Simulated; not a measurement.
Input of a run:

The input input.yaml:

```yaml
crystal:
  lattice:
    - [-1.8955, 1.8955, 6.4145]
    - [1.8955, -1.8955, 6.4145]
    - [1.8955, 1.8955, -6.4145]
  atoms:
    - { symbol: Ni, position: [0.25, 0.75, 0.5], spin: 1.0 }
    - { symbol: Ni, position: [0.75, 0.25, 0.5], spin: 1.0 }
    - { symbol: K, position: [0.0, 0.0, 0.0] }
    - { symbol: S, position: [0.64, 0.64, 0.0] }
    - { symbol: S, position: [0.36, 0.36, 0.0] }
hamiltonian:
  xc: pbesol
  pseudopotentials: { kind: paw }
magnetization:
  spin_polarized: true
kpoints:
  mp_grid: { grid: [10, 10, 10] }
scf:
  occupations: { method: fermi_dirac, width: 0.05 }
output:
  forces: true
  stress: true
  eigenvalues: true
  write_density: true
  write_potential: true
  elf: true
  volumetric_format: npy
relax:
  f_tol: 0.01
  max_steps: 40
  cell: { stress_tol: 0.05, p_target: 30.0 }
```

Potentials or basis: built-in PAW.

Run with:

```sh
$ dft run input.yaml --threads 2 --pin off --max-ram 5632MiB --backend cpu --events-out ev --progress --plain --runs-dir out
```

(1) Estimate the relaxed cell.

(2) What does it give for the band gap on the k mesh?

(3) Estimate the net moment.

## Answers

(1) a = 5.718 Å, b = 5.718 Å, c = 5.718 Å, α = 143.89°, β = 143.89°, γ = 52.00°.

(2) none (metal or under the smearing width).

(3) 0.00 μB per cell.

Caveat: the starting moments weren't kept.

Timing: the PBEsol cell relaxation behind this (5 atoms in its input) took 5.6 min (wall time) on 2 threads of Arm Neoverse V1, with a peak memory of 0.75 GiB. The host was shared, and the program was a development build.
